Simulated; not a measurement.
# SiI₃ under strains and displacements

The calculation used DFT PBE, scalar-relativistic, plane waves, PAW.

Settings: cutoff 420 eV, Γ-centred mesh 6×6×6 on the computed 8-atom cell, Gaussian smearing of 0.02 eV; no spin polarisation.

Reference cell:

```xyz
8
Lattice="3.5718 2.0622 7.4043 -3.5718 2.0622 7.4043 0.0000 -4.1244 7.4043" Properties=species:S:1:pos:R:3 pbc="T T T"
Si    0.0000    0.0000   21.0464
Si    0.0000    0.0000    1.1666
I    -2.3854   -0.0807   12.9032
I     1.1228    2.1062   12.9032
I     1.2626   -2.0255   12.9032
I     2.3854    0.0807    9.3098
I    -1.1228   -2.1062    9.3098
I    -1.2626    2.0255    9.3098
```

Each variant moves atoms of this cell by the vectors given, if any (Å), and then applies a symmetric strain (tensor components, Cartesian axes). The reference cell isn't relaxed at this level. Energies are per atom at zero smearing, counted from the reference cell. Pressure is positive in compression.

1. strain (xx yy zz yz xz xy, %) -2.46 -2.46 -0.95 0.00 0.00 0.00; moves: Si1 (0.000, 0.000, 0.039); Si2 (0.000, 0.000, -0.039); I3 (-0.020, 0.001, 0.062); I4 (0.011, 0.017, 0.062); I5 (0.010, -0.018, 0.062); I6 (0.020, -0.001, -0.062); I7 (-0.011, -0.017, -0.062); I8 (-0.010, 0.018, -0.062)
2. strain (xx yy zz yz xz xy, %) 2.40 2.40 3.90 0.00 0.00 0.00; moves: Si1 (0.000, 0.000, 0.101); Si2 (0.000, 0.000, -0.101); I3 (-0.079, -0.027, 0.054); I4 (0.016, 0.082, 0.054); I5 (0.063, -0.055, 0.054); I6 (0.079, 0.027, -0.054); I7 (-0.016, -0.082, -0.054); I8 (-0.063, 0.055, -0.054)
3. strain (xx yy zz yz xz xy, %) -2.82 -2.82 -1.32 0.00 0.00 0.00; moves: Si1 (0.000, 0.000, -0.097); Si2 (0.000, 0.000, 0.097); I3 (-0.154, -0.028, -0.048); I4 (0.053, 0.147, -0.048); I5 (0.101, -0.120, -0.048); I6 (0.154, 0.028, 0.048); I7 (-0.053, -0.147, 0.048); I8 (-0.101, 0.120, 0.048)
4. strain (xx yy zz yz xz xy, %) 6.77 6.77 -2.23 0.00 0.00 0.00; moves: Si1 (0.000, 0.000, 0.096); Si2 (0.000, 0.000, -0.096); I3 (0.083, 0.056, 0.017); I4 (0.007, -0.099, 0.017); I5 (-0.090, 0.044, 0.017); I6 (-0.083, -0.056, -0.017); I7 (-0.007, 0.099, -0.017); I8 (0.090, -0.044, -0.017)

The reference cell has pressure 1.95 GPa, largest force 0.368 eV/Å and gap 2.87 eV.

```
result  ΔE (meV/atom) P (GPa) largest force (eV/Å) gap on mesh (eV)
     A          194.4    -2.21                  5.20              1.68
     B           -3.7     1.52                  1.68              2.98
     C           76.0     5.52                  1.46              3.28
     D          266.7     9.45                  3.91              3.30
```

Which variant gave which result?

A is 4, B is 2, C is 1, D is 3. The pressure falls as the cell grows: from the smallest volume to the largest the variants are 3, 1, 2, 4.

Spin-orbit coupling is left out, which matters for the bands of heavy elements. Each cell of SiI3 holds molecules, and where no dispersion correction was added their binding is poorly described.

Time and hardware: 5 timed runs behind this (PBE single point; inputs of 8 atoms) needed 45 to 93 s of wall time each (median 61 s), on one thread (processor not recorded). Launch command: `dft run input.yaml --threads 1 --pin off --max-ram 2560MiB --backend cpu --events-out ev --progress --plain --runs-dir out`. The program was a development build.
